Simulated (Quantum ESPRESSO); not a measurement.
# LiO (Pm-3m) in Quantum ESPRESSO: equation of state

How stiff is LiO in PBE, and what volume does it want? The cell is scaled to several volumes.

Everything below comes from runs of Quantum ESPRESSO 7.5. Logs are shortened: lines on timing, memory, paths and dates and some standing lists are left out, and cuts for length are marked.

## Step 1: The crystal as given

The structure is cubic, space group Pm-3m (No. 221). The conventional cell has a = 2.538 Å, b = 2.538 Å, c = 2.538 Å, α = 90.00°, β = 90.00°, γ = 90.00°. O (site symmetry m-3m) has 8 Li at 2.20 Å as nearest neighbours. Around Li (site symmetry m-3m) lie 8 O at 2.20 Å.

The cell comes from a database or a generator and needn't be the stable form of this composition.

## Step 2: Single point, PBE, 7.68 Å³/atom

pw.in

```
&CONTROL
  calculation = 'scf'
  prefix = 'pwscf'
  outdir = './tmp'
  pseudo_dir = './pseudo'
  tprnfor = .true.
  tstress = .true.
  disk_io = 'nowf'
/
&SYSTEM
  ibrav = 0
  nat = 2
  ntyp = 2
  ecutwfc = 55
  ecutrho = 440
  nbnd = 10
  occupations = 'smearing'
  smearing = 'fd'
  degauss = 0.00367493
/
&ELECTRONS
  conv_thr = 4d-10
  electron_maxstep = 120
  mixing_beta = 0.5
/
ATOMIC_SPECIES
O     15.9990 O.pbe-n-kjpaw_psl.0.1.UPF
Li     6.9400 li_pbe_v1.4.uspp.F.UPF
CELL_PARAMETERS angstrom
   2.4863080738    0.0000000000    0.0000000000
   0.0000000000    2.4863080738    0.0000000000
   0.0000000000    0.0000000000    2.4863080738
ATOMIC_POSITIONS crystal
O      0.0000000000    0.0000000000    0.0000000000
Li     0.5000000000    0.5000000000    0.5000000000
K_POINTS automatic
10 10 10 0 0 0
```

Potentials or basis: SSSP 1.3 efficiency PBE.

The run is started by

```console
$ OMP_NUM_THREADS=1 pw.x -in pw.in > pw.out
```

pw.out:

```text
This program is part of the open-source Quantum ESPRESSO suite
     for quantum simulation of materials; please cite
         "P. Giannozzi et al., J. Phys.:Condens. Matter 21 395502 (2009);
         "P. Giannozzi et al., J. Phys.:Condens. Matter 29 465901 (2017);
         "P. Giannozzi et al., J. Chem. Phys. 152 154105 (2020);
     in publications or presentations arising from this work. More details at

     file O.pbe-n-kjpaw_psl.0.1.UPF: wavefunction(s)  2P renormalized
     Message from routine setup:
     using ibrav=0 with symmetry is DISCOURAGED, use correct ibrav instead

     G-vector sticks info
     --------------------
     sticks:   dense  smooth     PW     G-vecs:    dense   smooth      PW
     Sum         777     385    137                16279     5743    1141

     Using Slab Decomposition

     bravais-lattice index     =            0
     lattice parameter (alat)  =       4.6984  a.u.
     unit-cell volume          =     103.7197 (a.u.)^3
     number of atoms/cell      =            2
     number of atomic types    =            2
     number of electrons       =         9.00
     number of Kohn-Sham states=           10
     kinetic-energy cutoff     =      55.0000  Ry
     charge density cutoff     =     440.0000  Ry
     scf convergence threshold =      4.0E-10
     mixing beta               =       0.5000
     number of iterations used =            8  plain     mixing
     Exchange-correlation=  SLA  PW   PBX  PBC
                           (   1   4   3   4   0   0   0)

     celldm(1)=   4.698441  celldm(2)=   0.000000  celldm(3)=   0.000000
     celldm(4)=   0.000000  celldm(5)=   0.000000  celldm(6)=   0.000000

     crystal axes: (cart. coord. in units of alat)
               a(1) = (   1.000000   0.000000   0.000000 )
               a(2) = (   0.000000   1.000000   0.000000 )
               a(3) = (   0.000000   0.000000   1.000000 )

     reciprocal axes: (cart. coord. in units 2 pi/alat)
               b(1) = (  1.000000  0.000000  0.000000 )
               b(2) = (  0.000000  1.000000  0.000000 )
               b(3) = (  0.000000  0.000000  1.000000 )

     PseudoPot. # 1 for O  read from file:
     O.pbe-n-kjpaw_psl.0.1.UPF
     Pseudo is Projector augmented-wave + core cor, Zval =  6.0
     Generated using "atomic" code by A. Dal Corso  v.5.0.99 svn rev. 10869
     Shape of augmentation charge: BESSEL
     Using radial grid of 1095 points,  4 beta functions with:
                l(1) =   0
                l(2) =   0
                l(3) =   1
                l(4) =   1
     Q(r) pseudized with 0 coefficients

     PseudoPot. # 2 for Li read from file:
     li_pbe_v1.4.uspp.F.UPF
     Pseudo is Ultrasoft, Zval =  3.0
     Generated by new atomic code, or converted to UPF format
     Using radial grid of  751 points,  5 beta functions with:
                l(1) =   0
                l(2) =   0
                l(3) =   0
                l(4) =   1
                l(5) =   1
     Q(r) pseudized with 10 coefficients,  rinner =    1.150   1.150   1.150

     atomic species   valence    mass     pseudopotential
     O                 6.00    15.99900     O ( 1.00)
     Li                3.00     6.94000     Li( 1.00)

     48 Sym. Ops., with inversion, found

   Cartesian axes

     site n.     atom                  positions (alat units)
         1        O      tau(   1) = (   0.0000000   0.0000000   0.0000000  )
         2        Li     tau(   2) = (   0.5000000   0.5000000   0.5000000  )

     number of k points=    56  Fermi-Dirac smearing, width (Ry)=  0.0037
                       cart. coord. in units 2pi/alat
        k(    1) = (   0.0000000   0.0000000   0.0000000), wk =   0.0020000
        k(    2) = (   0.0000000   0.0000000   0.1000000), wk =   0.0120000
        k(    3) = (   0.0000000   0.0000000   0.2000000), wk =   0.0120000
        k(    4) = (   0.0000000   0.0000000   0.3000000), wk =   0.0120000
        k(    5) = (   0.0000000   0.0000000   0.4000000), wk =   0.0120000
        k(    6) = (   0.0000000   0.0000000  -0.5000000), wk =   0.0060000
[... 48 lines left out ...]
        k(   55) = (   0.4000000  -0.5000000  -0.5000000), wk =   0.0120000
        k(   56) = (  -0.5000000  -0.5000000  -0.5000000), wk =   0.0020000

     Dense  grid:    16279 G-vectors     FFT dimensions: (  32,  32,  32)

     Smooth grid:     5743 G-vectors     FFT dimensions: (  24,  24,  24)

     Check: negative core charge=   -0.000001

     Initial potential from superposition of free atoms

     starting charge       8.5493, renormalised to       9.0000
     Starting wfcs are    9 randomized atomic wfcs +    1 random wfcs

     Self-consistent Calculation

     iteration #  1     ecut=    55.00 Ry     beta= 0.50
     Davidson diagonalization with overlap
     ethr =  1.00E-02,  avg # of iterations =  4.5

     Threshold (ethr) on eigenvalues was too large:
     Diagonalizing with lowered threshold

     Davidson diagonalization with overlap
     ethr =  3.24E-04,  avg # of iterations =  1.6

     total energy              =     -56.13716595 Ry
     estimated scf accuracy    <       0.03070238 Ry

     iteration #  2     ecut=    55.00 Ry     beta= 0.50
     Davidson diagonalization with overlap
     ethr =  3.41E-04,  avg # of iterations =  1.0

     total energy              =     -56.13596749 Ry
     estimated scf accuracy    <       0.00434680 Ry

     iteration #  3     ecut=    55.00 Ry     beta= 0.50
     Davidson diagonalization with overlap
     ethr =  4.83E-05,  avg # of iterations =  2.0

     total energy              =     -56.13617916 Ry
     estimated scf accuracy    <       0.00036642 Ry
[... 12 lines left out ...]
     total energy              =     -56.13626459 Ry
     estimated scf accuracy    <       0.00000123 Ry

     iteration #  6     ecut=    55.00 Ry     beta= 0.50
     Davidson diagonalization with overlap
     ethr =  1.37E-08,  avg # of iterations =  2.0

     total energy              =     -56.13626486 Ry
     estimated scf accuracy    <       0.00000002 Ry

     iteration #  7     ecut=    55.00 Ry     beta= 0.50
     Davidson diagonalization with overlap
     ethr =  1.84E-10,  avg # of iterations =  3.3

     End of self-consistent calculation

          k = 0.0000 0.0000 0.0000 (   739 PWs)   bands (ev):

   -39.1868 -13.8237   3.8730   3.8730   3.8730  13.4312  21.5712  25.5138
    25.5138  25.5138

          k = 0.0000 0.0000 0.1000 (   731 PWs)   bands (ev):

   -39.1804 -13.7479   3.3660   3.9294   3.9294  13.6432  20.9373  21.8112
    25.3741  25.3741

          k = 0.0000 0.0000 0.2000 (   723 PWs)   bands (ev):

   -39.1636 -13.5402   2.1796   4.0804   4.0804  13.9909  20.1050  22.5295
    24.9784  24.9784

          k = 0.0000 0.0000 0.3000 (   719 PWs)   bands (ev):

   -39.1427 -13.2623   0.8924   4.2743   4.2743  14.1224  19.6775  23.7186
    24.4371  24.4371
[... 68 lines left out ...]
   -39.0826 -12.2197  -0.0778   1.4635   4.7814  16.8290  17.7056  19.2248
    25.7538  26.1394

          k = 0.0000 0.4000 0.4000 (   712 PWs)   bands (ev):

   -39.0741 -12.0330   0.4024   0.4433   4.8473  17.0738  17.7196  18.7169
    25.4554  26.6173

          k = 0.0000 0.4000-0.5000 (   710 PWs)   bands (ev):

   -39.0686 -11.9093   0.0585   0.4779   4.8927  16.7452  18.0159  18.7290
    24.9242  27.1033

          k = 0.0000-0.5000-0.5000 (   720 PWs)   bands (ev):

   -39.0632 -11.7822   0.1119   0.1119   4.9359  16.3952  18.5697  18.5697
    24.3031  27.9698

          k = 0.1000 0.1000 0.1000 (   718 PWs)   bands (ev):

   -39.1679 -13.5923   3.4590   3.4862   3.4862  14.1401  20.8768  20.8768
    25.0348  27.3902

          k = 0.1000 0.1000 0.2000 (   715 PWs)   bands (ev):

   -39.1516 -13.3774   2.2894   3.5870   3.6647  14.6078  19.9993  21.0845
    24.8132  27.1049

          k = 0.1000 0.1000 0.3000 (   720 PWs)   bands (ev):

   -39.1314 -13.0896   0.9989   3.7375   3.8956  14.8683  19.4506  21.2612
    24.5823  26.8868
[... 43 lines left out ...]
   -39.0777 -12.1356   0.0134   1.5554   4.3788  16.8358  17.4334  18.6998
    26.0722  26.5062

          k = 0.1000 0.4000 0.4000 (   715 PWs)   bands (ev):

   -39.0693 -11.9521   0.5170   0.5383   4.4634  16.7885  17.5173  18.2959
    25.7499  26.9235

          k = 0.1000 0.4000-0.5000 (   716 PWs)   bands (ev):

   -39.0638 -11.8300   0.1688   0.5894   4.5216  16.4557  17.7248  18.2540
    25.3742  27.3705

          k = 0.1000-0.5000-0.5000 (   712 PWs)   bands (ev):

   -39.0585 -11.7050   0.2300   0.2300   4.5775  16.1059  18.1000  18.1000
    24.8628  28.2328

          k = 0.2000 0.2000 0.2000 (   712 PWs)   bands (ev):

   -39.1209 -12.9245   2.4676   2.6755   2.6755  15.8023  19.3881  19.3881
    24.6891  29.7374

          k = 0.2000 0.2000 0.3000 (   714 PWs)   bands (ev):

   -39.1023 -12.6172   1.3224   2.6627   2.9861  16.2099  18.6354  18.8687
    24.9485  28.6759

          k = 0.2000 0.2000 0.4000 (   721 PWs)   bands (ev):

   -39.0872 -12.3445   0.3701   2.7574   3.2563  16.2987  18.2259  18.3612
    25.4704  28.1289
[... 18 lines left out ...]
   -39.0649 -11.9052   0.2627   1.7977   3.4058  16.6807  16.7303  17.5368
    26.8036  27.5153

          k = 0.2000 0.4000 0.4000 (   702 PWs)   bands (ev):

   -39.0566 -11.7311   0.7983   0.8342   3.5200  16.0930  16.8771  17.2045
    26.6161  27.7057

          k = 0.2000 0.4000-0.5000 (   710 PWs)   bands (ev):

   -39.0514 -11.6135   0.4735   0.8971   3.6063  15.7601  16.8660  17.0784
    26.6154  27.9938

          k = 0.2000-0.5000-0.5000 (   716 PWs)   bands (ev):

   -39.0463 -11.4946   0.5574   0.5574   3.6904  15.4164  16.9060  16.9060
    26.3041  28.8450

          k = 0.3000 0.3000 0.3000 (   711 PWs)   bands (ev):

   -39.0678 -11.9877   1.5814   1.9913   1.9913  16.6060  17.0294  17.0294
    25.8884  29.5716

          k = 0.3000 0.3000 0.4000 (   715 PWs)   bands (ev):

   -39.0542 -11.7102   0.9232   1.8983   2.3347  16.1574  16.3757  16.5482
    26.8164  29.1030

          k = 0.3000 0.3000-0.5000 (   700 PWs)   bands (ev):

   -39.0489 -11.5973   0.5951   1.9502   2.4751  15.8166  16.2274  16.4114
    27.7109  28.9733

          k = 0.3000 0.4000 0.4000 (   703 PWs)   bands (ev):

   -39.0410 -11.4364   1.1433   1.2670   2.4432  15.3349  15.8765  15.9517
    27.6521  28.8573

          k = 0.3000 0.4000-0.5000 (   704 PWs)   bands (ev):

   -39.0360 -11.3253   0.8877   1.3131   2.5579  14.9933  15.7098  15.7165
    28.2166  28.7130

          k = 0.3000-0.5000-0.5000 (   704 PWs)   bands (ev):

   -39.0311 -11.2150   1.0060   1.0060   2.6679  14.6670  15.4845  15.4845
    28.0753  29.4892

          k = 0.4000 0.4000 0.4000 (   696 PWs)   bands (ev):

   -39.0284 -11.1771   1.4062   1.6594   1.6594  14.8093  14.8093  15.1243
    28.5764  29.8598

          k = 0.4000 0.4000-0.5000 (   692 PWs)   bands (ev):

   -39.0235 -11.0722   1.2613   1.6195   1.8218  14.4002  14.6845  14.7361
    29.4060  29.7857

          k = 0.4000-0.5000-0.5000 (   696 PWs)   bands (ev):

   -39.0188 -10.9699   1.4152   1.4152   1.8802  14.1224  14.3566  14.3566
    29.5339  29.9454

          k =-0.5000-0.5000-0.5000 (   720 PWs)   bands (ev):

   -39.0140 -10.8712   1.5852   1.5852   1.5852  13.9261  13.9261  13.9261
    30.1039  30.1082

     the Fermi energy is     4.0801 ev

!    total energy              =     -56.13626487 Ry
     estimated scf accuracy    <          2.4E-10 Ry
     smearing contrib. (-TS)   =      -0.00096897 Ry
     internal energy E=F+TS    =     -56.13529590 Ry

     The total energy is F=E-TS. E is the sum of the following terms:
     one-electron contribution =     -11.82931459 Ry
     hartree contribution      =       9.34195370 Ry
     xc contribution           =     -10.79065452 Ry
     ewald contribution        =     -33.31915220 Ry
     one-center paw contrib.   =      -9.53812830 Ry

     convergence has been achieved in   7 iterations

     Forces acting on atoms (cartesian axes, Ry/au):

     atom    1 type  1   force =     0.00000000    0.00000000    0.00000000
     atom    2 type  2   force =     0.00000000    0.00000000    0.00000000

     Total force =     0.000000     Total SCF correction =     0.000000

     Computing stress (Cartesian axis) and pressure

          total   stress  (Ry/bohr**3)                   (kbar)     P=        4.78
   0.00003252   0.00000000   0.00000000            4.78        0.00        0.00
   0.00000000   0.00003252   0.00000000            0.00        4.78        0.00
   0.00000000   0.00000000   0.00003252            0.00        0.00        4.78

=------------------------------------------------------------------------------=
   JOB DONE.
=------------------------------------------------------------------------------=
```

It took 4.1 s on 1 thread of Intel Xeon Platinum 8375C at 2.90GHz (Ice Lake), shared host; peak memory 0.06 GiB.

What came out:

```
Free energy            : -763.7728 eV
Pressure               : 0.5 GPa
Band gap on the k mesh : none (metal or under the smearing width)
```

Caveat: an odd number of electrons without spin polarisation forces a metal; a magnetic or distorted state may lie lower.

## Step 3: Single point, PBE, 7.85 Å³/atom

Changes to pw.in since step 2:

```diff
@@ -29,5 +29,5 @@
 CELL_PARAMETERS angstrom
-   2.4863080738    0.0000000000    0.0000000000
-   0.0000000000    2.4863080738    0.0000000000
-   0.0000000000    0.0000000000    2.4863080738
+   2.5038178625    0.0000000000    0.0000000000
+   0.0000000000    2.5038178625    0.0000000000
+   0.0000000000    0.0000000000    2.5038178625
 ATOMIC_POSITIONS crystal
```

Potentials or basis: SSSP 1.3 efficiency PBE.

The run is started by

```console
$ OMP_NUM_THREADS=1 pw.x -in pw.in > pw.out
```

Wall time 4.7 s (1 thread of Intel Xeon Platinum 8375C at 2.90GHz (Ice Lake), shared host); peak memory 0.05 GiB.

Results (log left out):

```yaml
Free_energy: -763.7722 eV
Pressure: -1.4 GPa
Band_gap_on_the_k_mesh: none (metal or under the smearing width)
```

Caveat: an odd number of electrons without spin polarisation forces a metal; a magnetic or distorted state may lie lower.

## Step 4: Single point, PBE, 8.01 Å³/atom

Changes to pw.in since step 3:

```diff
@@ -29,5 +29,5 @@
 CELL_PARAMETERS angstrom
-   2.5038178625    0.0000000000    0.0000000000
-   0.0000000000    2.5038178625    0.0000000000
-   0.0000000000    0.0000000000    2.5038178625
+   2.5210861176    0.0000000000    0.0000000000
+   0.0000000000    2.5210861176    0.0000000000
+   0.0000000000    0.0000000000    2.5210861176
 ATOMIC_POSITIONS crystal
```

The run is started by

```console
$ OMP_NUM_THREADS=1 pw.x -in pw.in > pw.out
```

Wall time 4.5 s (1 thread of Intel Xeon Platinum 8375C at 2.90GHz (Ice Lake), shared host); peak memory 0.06 GiB.

It converged, with:

```
Free energy            : -763.7682 eV
Pressure               : -3.0 GPa
Band gap on the k mesh : none (metal or under the smearing width)
```

Caveat: an odd number of electrons without spin polarisation forces a metal; a magnetic or distorted state may lie lower.

## Step 5: Single point, PBE, 8.18 Å³/atom

Changes to pw.in since step 4:

```diff
@@ -29,5 +29,5 @@
 CELL_PARAMETERS angstrom
-   2.5210861176    0.0000000000    0.0000000000
-   0.0000000000    2.5210861176    0.0000000000
-   0.0000000000    0.0000000000    2.5210861176
+   2.5381210000    0.0000000000    0.0000000000
+   0.0000000000    2.5381210000    0.0000000000
+   0.0000000000    0.0000000000    2.5381210000
 ATOMIC_POSITIONS crystal
```

The run is started by

```console
$ OMP_NUM_THREADS=1 pw.x -in pw.in > pw.out
```

It took 4.5 s on 1 thread of Intel Xeon Platinum 8375C at 2.90GHz (Ice Lake), shared host; peak memory 0.06 GiB.

The run converged. Its results:

```
Free energy            : -763.7609 eV
Pressure               : -4.5 GPa
Band gap on the k mesh : none (metal or under the smearing width)
```

Caveat: an odd number of electrons without spin polarisation forces a metal; a magnetic or distorted state may lie lower.

## Step 6: Single point, PBE, 8.34 Å³/atom

Changes to pw.in since step 5:

```diff
@@ -29,5 +29,5 @@
 CELL_PARAMETERS angstrom
-   2.5381210000    0.0000000000    0.0000000000
-   0.0000000000    2.5381210000    0.0000000000
-   0.0000000000    0.0000000000    2.5381210000
+   2.5549302382    0.0000000000    0.0000000000
+   0.0000000000    2.5549302382    0.0000000000
+   0.0000000000    0.0000000000    2.5549302382
 ATOMIC_POSITIONS crystal
```

Potentials or basis: SSSP 1.3 efficiency PBE.

The run is started by

```console
$ OMP_NUM_THREADS=1 pw.x -in pw.in > pw.out
```

It took 4.6 s on 1 thread of Intel Xeon Platinum 8375C at 2.90GHz (Ice Lake), shared host; peak memory 0.06 GiB.

It converged, with:

```yaml
Free_energy: -763.7507 eV
Pressure: -5.8 GPa
Band_gap_on_the_k_mesh: none (metal or under the smearing width)
```

Caveat: an odd number of electrons without spin polarisation forces a metal; a magnetic or distorted state may lie lower.

## Step 7: Single point, PBE, 8.50 Å³/atom

Changes to pw.in since step 6:

```diff
@@ -29,5 +29,5 @@
 CELL_PARAMETERS angstrom
-   2.5549302382    0.0000000000    0.0000000000
-   0.0000000000    2.5549302382    0.0000000000
-   0.0000000000    0.0000000000    2.5549302382
+   2.5715211592    0.0000000000    0.0000000000
+   0.0000000000    2.5715211592    0.0000000000
+   0.0000000000    0.0000000000    2.5715211592
 ATOMIC_POSITIONS crystal
```

The run is started by

```console
$ OMP_NUM_THREADS=1 pw.x -in pw.in > pw.out
```

It took 4.7 s on 1 thread of Intel Xeon Platinum 8375C at 2.90GHz (Ice Lake), shared host; peak memory 0.06 GiB.

It converged, with:

| Property | Result |
| --- | --- |
| Free energy | -763.7381 eV |
| Pressure | -7.0 GPa |
| Band gap on the k mesh | none (metal or under the smearing width) |

Caveat: an odd number of electrons without spin polarisation forces a metal; a magnetic or distorted state may lie lower.

## Step 8: Single point, PBE, 8.67 Å³/atom

Changes to pw.in since step 7:

```diff
@@ -29,5 +29,5 @@
 CELL_PARAMETERS angstrom
-   2.5715211592    0.0000000000    0.0000000000
-   0.0000000000    2.5715211592    0.0000000000
-   0.0000000000    0.0000000000    2.5715211592
+   2.5879007165    0.0000000000    0.0000000000
+   0.0000000000    2.5879007165    0.0000000000
+   0.0000000000    0.0000000000    2.5879007165
 ATOMIC_POSITIONS crystal
```

The run is started by

```console
$ OMP_NUM_THREADS=1 pw.x -in pw.in > pw.out
```

Run time: 4.6 s. Hardware: 1 thread of Intel Xeon Platinum 8375C at 2.90GHz (Ice Lake), shared host; peak memory 0.06 GiB.

Results (log left out):

```yaml
Free_energy: -763.7231 eV
Pressure: -8.0 GPa
Band_gap_on_the_k_mesh: none (metal or under the smearing width)
```

Caveat: an odd number of electrons without spin polarisation forces a metal; a magnetic or distorted state may lie lower.

## Step 9: Equation of state, PBE

Potentials or basis: SSSP 1.3 efficiency PBE.

No new run: the results of the series are fitted here.

Results:

| Quantity | Value |
| --- | --- |
| Equilibrium volume | 7.74 Å³/atom |
| Bulk modulus | 89 GPa |
| Pressure derivative of the bulk modulus | 4.3 |

Energy against volume, from the lowest point:
```tsv
volume (Å³/atom)	energy (meV/atom)
7.685	0.00
7.848	0.28
8.012	2.31
8.175	5.96
8.339	11.03
8.502	17.36
8.666	24.84
```
